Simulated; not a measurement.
# NaVF3 (Pm-3m): reference runs

Reference runs on NaVF3: the cell as given and a disturbed copy.

Program: an electronic-structure code. These are calculated values, not measurements. Logs are shortened: lines on timing, memory, paths and dates and some standing lists are left out, and cuts for length are marked.

### 1 The crystal as given

Symmetry: Pm-3m, No. 221, cubic system. Conventional cell: a = 4.168 Å, b = 4.168 Å, c = 4.168 Å, α = 90.00°, β = 90.00°, γ = 90.00°. Around V (site symmetry m-3m) lie 6 F at 2.08 Å. Around Na (site symmetry m-3m) lie 12 F at 2.95 Å. F (site symmetry 4/mmm) is surrounded by 2 V at 2.08 Å.

The cell comes from a database or a generator and needn't be the stable form of this composition.

### 2 Single point, PBE, collinear spin, ferromagnetic start

File input.yaml:

```yaml
crystal:
  lattice:
    - [4.167837, 0.0, 0.0]
    - [0.0, 4.167837, 0.0]
    - [0.0, 0.0, 4.167837]
  atoms:
    - { symbol: V, position: [0.5, 0.5, 0.5], spin: 2.0 }
    - { symbol: Na, position: [0.0, 0.0, 0.0] }
    - { symbol: F, position: [0.5, 0.5, 0.0] }
    - { symbol: F, position: [0.5, 0.0, 0.5] }
    - { symbol: F, position: [0.0, 0.5, 0.5] }
hamiltonian:
  xc: pbe
  pseudopotentials: { kind: paw }
magnetization:
  spin_polarized: true
kpoints:
  mp_grid: { grid: [7, 7, 7] }
scf:
  occupations: { method: fermi_dirac, width: 0.05 }
output:
  forces: true
  stress: true
  eigenvalues: true
  write_density: true
  write_potential: true
  elf: true
  volumetric_format: npy
```

Potentials or basis: built-in PAW.

On the command line:

```bash
$ dft run input.yaml --threads 2 --pin off --max-ram 5120MiB --backend cpu --events-out ev --progress --plain --runs-dir out
```

What it wrote:

```text
Warning: RAYON_NUM_THREADS=2 ignored (pool sized by the plan → 2); use --threads N
Engine: dft, aarch64-unknown-linux-gnu
Pseudopotentials: kind: paw
Pseudopotential: V, paw, valence charge 13, recommended cutoff 420 eV (normal), V.paw
Pseudopotential: Na, paw, valence charge 9, recommended cutoff 420 eV (normal), Na.paw
Pseudopotential: F, paw, valence charge 7, recommended cutoff 420 eV (normal), F.paw
Functional definition: PBE
  parameter kappa = 0.804
  parameter beta = 0.06672455060314922
  exchange = pbe_x(kappa = kappa, mu = beta*pi^2/3)
  correlation = pbe_c(beta = beta)
Crystal: 5 atoms, lattice volume = 72.399 Å³
Basis set: ecut = 420 eV, 1365 PW (Γ), exchange–correlation on 60×60×60 points (8 copies of the dense FFT grid, shifted against one another)
Bands: 28, of which v1, the nominal top of the filled ones, is band 22 counted from 1 (21 counted from 0)
Symmetry: 48 space group operations
Space group: Pm-3m (ITA 221), of the structure as read, at distance tolerance 4.2e-5 Å
Magnetic group: BNS 221.92 (UNI 1594), of the structure as read, at distance tolerance 4.2e-5 Å
k-points: 20 of 343
Non-local potential: V, projectors of the file, l = 0: 3, l = 1: 2, l = 2: 3, l = 3: 1
Non-local potential: Na, projectors of the file, l = 0: 3, l = 1: 2, l = 2: 1
Non-local potential: F, projectors of the file, l = 0: 2, l = 1: 2, l = 2: 1
PAW form: soft (Blöchl's): semilocal exchange-correlation on the pseudo side does not see the compensation charge
PAW one-centre angular grid: V, 590 points (default); XC on 64 Gauss nodes
PAW one-centre angular grid: Na, 110 points (default); XC on 64 Gauss nodes
PAW one-centre angular grid: F, 110 points (default); XC on 64 Gauss nodes
Initial density: superposition of atomic densities (chi_scale 0.1, normalization cell, long waves kept (reshape's long-wave potential 0.02 eV rms))
Starting moments: Σ|m| = 2 μB on 1 of 5 sites
Initial wavefunctions: pseudopotential atomic-orbital guess
Functional: x = pbe(κ = 0.804, μ = 0.2195149727645171), c = pbe(β = 0.06672455060314922)
SCF iter   1: F=—  HF=-6833.591373 eV  |F-HF|=—  |Δ(HF+E_count)|=         —  Δρ=1.47e-1 (↑1.47e-1 ↓8.15e-2)  dr2=3.00e1  dr2_m=1.87e0  M=3.000 μB ∫|m|=3.165 μB  β_m=0.30  ethr=3.10e-3  ⟨swp⟩=5.6  Hψ=4157  notcnv=0
Mixer restart at iter 1: flushing history
preconditioner: auto → Kerker (q_TF=auto, 2.501 Å⁻¹)  [metal: Δε(μ)=0.011 eV  Ē_g=11.041 eV  σ=0.050 eV  W_gap=0.05  n_scr=18 (ndim 8)  ℏωp=22.7 eV  f_vac=0.013  D(μ)=2.90/eV (n_scr^D=26)]
spin=Collinear: Kerker preconditioning applied to the charge; magnetization (m = ρ↑ − ρ↓) channel mixes plain (no charge-response kernel on spin).
SCF iter   2: F=—  HF=-6829.907306 eV  |F-HF|=—  |Δ(HF+E_count)|=    3.68e0  Δρ=7.28e-2 (↑7.28e-2 ↓3.11e-2)  dr2=6.88e0  dr2_m=6.66e-1  M=3.000 μB ∫|m|=3.085 μB  β_m=0.41  ethr=3.10e-3  ⟨swp⟩=3.0  Hψ=2672  notcnv=0  defer=44
preconditioner: auto → Resta (q_TF=auto, 2.501 Å⁻¹)  ε∞=7.1  [insulator: Δε(μ)=0.164 eV  Ē_g=8.101 eV  σ=0.050 eV  W_gap=0.61  n_scr=18 (ndim 8)  ℏωp=20.0 eV  f_vac=0.024  D(μ)=0.64/eV (n_scr^D=0)  ε∞_Penn≈7.1]
spin=Collinear: Resta preconditioning applied to the charge; magnetization (m = ρ↑ − ρ↓) channel mixes plain (no charge-response kernel on spin).
SCF iter   3: F=—  HF=-6828.399684 eV  |F-HF|=—  |Δ(HF+E_count)|=    1.51e0  Δρ=2.42e-2 (↑2.42e-2 ↓1.33e-2)  dr2=1.09e0  dr2_m=6.01e-2  M=3.000 μB ∫|m|=3.052 μB  β_m=0.60  ethr=3.10e-3  ⟨swp⟩=3.0  Hψ=2609  notcnv=0  defer=42
SCF iter   4: F=—  HF=-6828.015728 eV  |F-HF|=—  |Δ(HF+E_count)|=   3.84e-1  Δρ=1.12e-2 (↑1.12e-2 ↓5.92e-3)  dr2=1.19e-1  dr2_m=1.39e-2  M=2.974 μB ∫|m|=3.016 μB  β_m=0.80  ethr=2.54e-3  ⟨swp⟩=2.7  Hψ=1970  notcnv=0  defer=40
SCF iter   5: F=—  HF=-6828.051543 eV  |F-HF|=—  |Δ(HF+E_count)|=   3.58e-2  Δρ=2.23e-3 (↑2.12e-3 ↓2.23e-3)  dr2=1.19e-2  dr2_m=1.09e-4  M=2.970 μB ∫|m|=3.012 μB  β_m=0.85  ethr=2.77e-4  ⟨swp⟩=2.2  Hψ=2362  notcnv=0  defer=41
SCF iter   6: F=—  HF=-6828.053165 eV  |F-HF|=—  |Δ(HF+E_count)|=   1.62e-3  Δρ=8.11e-4 (↑8.11e-4 ↓6.20e-4)  dr2=1.08e-3  dr2_m=1.24e-4  M=2.975 μB ∫|m|=3.017 μB  β_m=0.93  ethr=2.77e-5  ⟨swp⟩=2.0  Hψ=2129  notcnv=0  defer=41
SCF iter   7: F=—  HF=-6828.054228 eV  |F-HF|=—  |Δ(HF+E_count)|=   1.06e-3  Δρ=4.74e-4 (↑4.74e-4 ↓2.28e-4)  dr2=2.89e-4  dr2_m=1.69e-5  M=2.979 μB ∫|m|=3.021 μB  β_m=0.94  ethr=2.51e-6  ⟨swp⟩=2.0  Hψ=2101  notcnv=0  defer=41
SCF iter   8: F=—  HF=-6828.054342 eV  |F-HF|=—  |Δ(HF+E_count)|=   1.13e-4  Δρ=2.14e-4 (↑2.14e-4 ↓1.06e-4)  dr2=2.71e-5  dr2_m=7.66e-6  M=2.978 μB ∫|m|=3.020 μB  β_m=0.95  ethr=6.71e-7  ⟨swp⟩=2.0  Hψ=1940  notcnv=0  defer=41
SCF iter   9: F=—  HF=-6828.053113 eV  |F-HF|=—  |Δ(HF+E_count)|=   1.23e-3  Δρ=4.78e-5 (↑4.78e-5 ↓4.24e-5)  dr2=4.83e-6  dr2_m=2.51e-7  M=2.979 μB ∫|m|=3.020 μB  β_m=0.93  ethr=6.30e-8  ⟨swp⟩=2.0  Hψ=1987  notcnv=0  defer=41
SCF iter  10: F=—  HF=-6828.053117 eV  |F-HF|=—  |Δ(HF+E_count)|=   3.75e-6  Δρ=2.58e-5 (↑2.58e-5 ↓1.17e-5)  dr2=1.42e-6  dr2_m=9.36e-8  M=2.979 μB ∫|m|=3.020 μB  β_m=0.97  ethr=1.12e-8  ⟨swp⟩=2.2  Hψ=1500  notcnv=0  defer=41
SCF iter  11: F=—  HF=-6828.053117 eV  |F-HF|=—  |Δ(HF+E_count)|=   4.98e-7  Δρ=2.37e-6 (↑2.29e-6 ↓2.37e-6)  dr2=4.01e-8  dr2_m=9.97e-11  M=2.978 μB ∫|m|=3.020 μB  β_m=0.98  ethr=3.29e-9  ⟨swp⟩=2.0  Hψ=1475  notcnv=0  defer=41
SCF iter  12: F=-6828.053117 eV  HF=-6828.053117 eV  |F-HF|=2.87e-10  |Δ(HF+E_count)|=   9.70e-9  Δρ=1.27e-6 (↑9.06e-7 ↓1.27e-6)  dr2=2.31e-9  dr2_m=4.37e-11  M=2.978 μB ∫|m|=3.020 μB  ethr=9.32e-11  ⟨swp⟩=8.2  Hψ=6177  notcnv=0
SCF 1 converged in 12 iterations: F = -6828.053117 eV  dr2 = 2.31e-9
SCF converged after 12 iterations
Magnetization: 2.9785 μB (22.9892 up, 20.0108 down)
Absolute magnetization: 3.0227 μB (∫|ρ↑−ρ↓|, with the PAW one-centre terms)
Spin contamination: 0.0042 ħ² per cell (⟨S²⟩ above its minimum at these occupations)
Per-site moments (μB) at R_I (Å): [(2.212236443851476, 0.8596163812500001), (0.004328456646482561, 1.215681144801831), (0.03171179755699891, 0.8596163812500001), (0.03171179755699907, 0.8596163812500001), (0.03171179755699825, 0.8596163812500001)]
Free energy (F): -6828.053117 eV
Harris-Foulkes:  -6828.053117 eV  (|F-HF|=2.87e-10)
Internal energy: -6828.045838 eV  (E = F + TS)
E sigma→0 (E₀):  -6828.049478 eV
Entropy (-TS):   -0.007279 eV (-1.456 meV/atom)
Fermi energy:    7.323360 eV
--- Per-component energies (eV) ---
  E_band       = -591.693990
  E_kinetic    = 1073.724951
  E_local      = -4545.671931  (includes V_loc(G=0)·N_el)
  E_nonlocal   = 297.382249
  E_hartree    = 1772.481423
  E_xc         = -406.830710
  E_vxc        = -519.395186  (∫ρ·V_xc dr)
  E_paw        = -1982.425998  (= ΣΔE_a)
  E_vpaw       = -442.704575  (= ΣTr[D̂ρ^β])
  E_aug_tail   = 0.006624  (compensation charges beyond the density's cutoff)
  E_ewald      = -3036.712445
  E_smearing   = -0.007279  (= −TS)
  E_closure    = -0.000000  (closes the sum)
  Σ components = -6828.053117   (vs F -6828.053117, Δ=0.00e0)
--- Forces (eV/Å), atoms counted from 1 ---
  atom   1  V      0.00000000     0.00000000     0.00000000
  atom   2  Na    -0.00000000     0.00000000    -0.00000000
  atom   3  F      0.00000000    -0.00000000     0.00000000
  atom   4  F      0.00000000    -0.00000000    -0.00000000
  atom   5  F      0.00000000     0.00000000    -0.00000000
  max |Σ_I F_I| component: 1.04e-28 eV/Å
--- Stress (GPa, compression-positive) ---
       -2.431711       0.000000      -0.000000
       -0.000000      -2.431711       0.000000
        0.000000       0.000000      -2.431711
  P = ⅓ Tr σ = -2.4317 GPa (-24.317 kbar)
--- Band table (eV; the first three rows and the last of 40) ---
  k-point 0 ↑: bands = ["-57.9748", "-47.1452", "-31.9038", "-31.9038", "-31.9038", "-19.0479", "-19.0479", "-19.0479", "-18.4816", "-18.0906", "-18.0906", "-0.5866", "-0.5866", "-0.5866", "0.8049", "0.8049", "0.8049", "0.9186", "0.9186", "0.9186", "6.2231", "6.2231", "6.2231", "6.8491", "8.1167", "8.1167", "14.5116", "14.5116"]
  k-point 1 ↑: bands = ["-57.9748", "-47.1452", "-31.9088", "-31.9037", "-31.9037", "-19.0546", "-19.0477", "-19.0477", "-18.4496", "-18.0898", "-18.0828", "-0.6753", "-0.5538", "-0.5538", "0.7008", "0.7378", "0.7378", "0.7784", "0.8938", "0.8938", "6.2288", "6.3396", "6.3396", "7.1365", "8.1214", "8.3511", "13.4039", "14.6964"]
  k-point 2 ↑: bands = ["-57.9747", "-47.1452", "-31.9199", "-31.9035", "-31.9035", "-19.0687", "-19.0475", "-19.0475", "-18.3792", "-18.0879", "-18.0643", "-0.8958", "-0.4628", "-0.4628", "0.3002", "0.5351", "0.5351", "0.7209", "0.8811", "0.8811", "6.2415", "6.5970", "6.5970", "7.8221", "8.1313", "8.8676", "12.0182", "15.1524"]
  k-point 19 ↓: bands = ["-55.3639", "-47.1431", "-29.3672", "-29.3672", "-29.3672", "-19.0521", "-19.0509", "-19.0509", "-17.9747", "-17.9570", "-17.9570", "-1.4963", "-0.5864", "-0.5864", "-0.4623", "-0.4324", "-0.4324", "1.3477", "1.3477", "1.3674", "10.1105", "10.1618", "10.1618", "11.0295", "11.2394", "11.2394", "12.9537", "13.5310"]
```

Run time: 5 s. Hardware: 2 threads of Arm Neoverse V1, shared host; peak memory 0.38 GiB.

Results:

| Item | Value |
| --- | --- |
| Free energy | -6828.0531 eV |
| Pressure | -2.4 GPa |
| Band gap on the k mesh | none (metal or under the smearing width) |
| Net moment | 2.98 μB per cell |
| Absolute moment | 3.02 μB per cell |
| Site moments | V +2.21; Na +0.00; F +0.03 μB |

Caveat: the pressure holds a Pulay correction of +0.5 GPa for the finite cutoff; semilocal functionals often make such compounds metallic where correlation or magnetic order opens a gap, which also shifts bond lengths.

(Continued in part 2 of 2.)
